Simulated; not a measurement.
**InBi: a single-point run**

The task is a single point on InBi that gives the gradients at the nuclei.

Method: DFT, PBE, plane-wave PAW, default files, scalar-relativistic.

**1. The system as given**

It takes space group P4/nmm (No. 129, tetragonal). The conventional cell has a = 4.911 Å, b = 4.911 Å, c = 5.222 Å, α = 90.00°, β = 90.00°, γ = 90.00°. Around In (site symmetry -4m2) lie 4 Bi at 3.09 Å and 4 In at 3.47 Å. Around Bi (site symmetry 4mm) lie 4 In at 3.09 Å.

As a file:

```
CELL_PARAMETERS angstrom
4.91082 0.00000 0.00000
0.00000 4.91082 0.00000
0.00000 0.00000 5.22228
ATOMIC_POSITIONS crystal
In 0.50000 0.50000 0.00000
In 0.00000 0.00000 0.00000
Bi 0.50000 0.00000 0.36001
Bi 0.00000 0.50000 0.63999
```

**2. Input and run**

input.yaml reads:

```yaml
crystal:
  lattice:
    - [4.9108192, 0.0, 0.0]
    - [0.0, 4.9108192, 0.0]
    - [0.0, 0.0, 5.22228251]
  atoms:
    - { symbol: In, position: [0.5, 0.5, 0.0] }
    - { symbol: In, position: [0.0, 0.0, 0.0] }
    - { symbol: Bi, position: [0.5, 0.0, 0.36001422] }
    - { symbol: Bi, position: [0.0, 0.5, 0.63998578] }
kpoints:
  mp_grid: { grid: [6, 6, 6] }
scf:
  occupations: { method: fermi_dirac, width: 5.0 }
  max_iter: 50
hamiltonian:
  xc: pbe
  pseudopotentials: { kind: paw }
output:
  forces: true
  stress: true
  populations: true
  efg:
    quadrupole_moments_barn: { In: 0.772, Bi: -0.516 }
    contact_densities: true
```

On the command line:

```sh
> dft run input.yaml --threads 1 --pin off --max-ram 3072MiB --backend cpu --events-out ev --progress --plain --runs-dir out
```

**Question.** How will this run end, and is anything wrong with its input?

The run converged and reported no error, with warnings (gradients without spin orbit). It gives a pressure of 53 GPa and a largest force of 3.3 eV/Å, which is large; a structure far from rest gives such values too, whatever the setting.

The suspect setting: scf.occupations.width is 5.0. Occupations are smeared over electronvolts, wider than many features of the bands. A Fermi-Dirac width of 5 eV is an electron temperature of 58000 K.

To check: set scf.occupations.width to 0.02.

Cost: of two timed runs behind this (inputs of 4 atoms), the shorter needed 6.9 s of wall time and the longer 46 s, on one thread of Intel Xeon 6975P-C (Granite Rapids). The hosts were shared, and the program was a development build.
